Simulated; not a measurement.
HgTe, 6 atoms in the cell. Symmetry: P3_121, No. 152, trigonal system. The conventional cell has a = 4.655 Å, b = 4.655 Å, c = 10.423 Å, α = 90.00°, β = 90.00°, γ = 120.00°. Around Hg (site symmetry 2) lie 2 Te at 2.72 Å. Around Te (site symmetry 2) lie 2 Hg at 2.72 Å. Measurements of this composition are mostly on another form, of space group No. 216.

| Property | Result |
| --- | --- |
| Program | unnamed code |
| Task | relaxation of cell and atoms |
| Functional | r2SCAN |
| Potentials or basis | built-in PAW |
| Cutoff | 500 eV (not typed: the program's choice for these potentials) |
| k mesh | 7 × 7 × 3 |
| Occupations | fermi-dirac, width 0.05 eV |
| Spin | no spin polarisation |

Potentials or basis: built-in PAW.

Launch:

```console
$ dft run input.yaml --threads 2 --pin off --max-ram 5632MiB --backend cpu --events-out ev --progress --plain --runs-dir out
```

Hardware: 2 threads of Intel(R) Xeon(R) Processor @ 2.70GHz, with other jobs on the host.

Problem. Estimate the wall time of this run.

Solution. Wall time 3.1 min on 2 threads of Intel(R) Xeon(R) Processor @ 2.70GHz, with other jobs on the host, peak memory 0.96 GiB. Counts: scf iterations 57, plane waves 5011, k points 20, bands 65, ion steps 7.
